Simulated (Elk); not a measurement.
KI:

```
I K
1.0
     0.00000    3.53277    3.53277
     3.53277    0.00000    3.53277
     3.53277    3.53277    0.00000
I K
1 1
Direct
  0.50000 0.50000 0.50000
  0.00000 0.00000 0.00000
```

Base run:

| Property | Result |
| --- | --- |
| Program | Elk 11.2.3 (patched build) |
| Functional | LDA |
| Potentials or basis | APW+lo |
| rgkmax | 8 |
| k mesh | 7 × 7 × 7 |
| Occupations | fermi-dirac, width 0.05 eV |
| Spin | no spin polarisation |

Its results: band gap on the k mesh 3.61 eV, direct.

Question: After a change of settings the same cell gave: band gap on the k mesh 5.84 eV, direct. Which change was it?
A. functional from LDA to PBEsol
B. functional from LDA to PBE
C. functional from LDA to TB-mBJ

Answer: C.

Caveats: spin-orbit coupling is left out, which moves the levels of the heavy elements; some core charge leaks from the spheres; this is a model potential without an energy functional, so only levels have meaning (some runs).

Wall-clock times with 2 atoms in the input: LDA band structure, 16 s; PBEsol band structure, 17 s; PBE band structure, 18 s; TB-mBJ band structure, 78 s. They ran on 2 threads of Arm Neoverse V1. Each time covers all that its run computed. The hosts were shared with other jobs, which can slow a run.
